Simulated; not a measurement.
## NbRh: the effect of functional

The system is NbRh.

```
CELL_PARAMETERS angstrom
2.86082 0.00000 0.00000
0.00000 2.86082 0.00000
0.00000 0.00000 3.83423
ATOMIC_POSITIONS crystal
Rh 0.50000 0.50000 0.50000
Nb 0.00000 0.00000 0.00000
```

The cell isn't the ideal one: volume scaled by 1.02.

Alike in all runs:

```yaml
Program: an electronic-structure code
Task: single point
Potentials_or_basis: built-in PAW
k_mesh: 9 × 9 × 7
Occupations: fermi-dirac, width 0.05 eV
Spin: no spin polarisation
```

```tsv
functional	cutoff	pressure (GPa)
LDA	420 eV (not typed: the program's choice for these potentials)	?
PBEsol	420 eV (not typed: the program's choice for these potentials)	-5.6
r2SCAN	500 eV (not typed: the program's choice for these potentials)	-1.1
```

Question: What does the run with functional LDA give?

Answer: Pressure -10.4 GPa.

Caveats: the PAW data sets come from PBE, with cores solved anew for the run's functional, which leaves a small shift of forces and pressure.

Wall-clock times with 2 atoms in the input: LDA single point, 1.4 s; PBEsol single point, 1.5 s; r2SCAN single point, 4.9 s. They ran on 2 threads of AMD EPYC (Zen 3). This isn't a like-for-like benchmark. The hosts were shared, and the program was a development build.
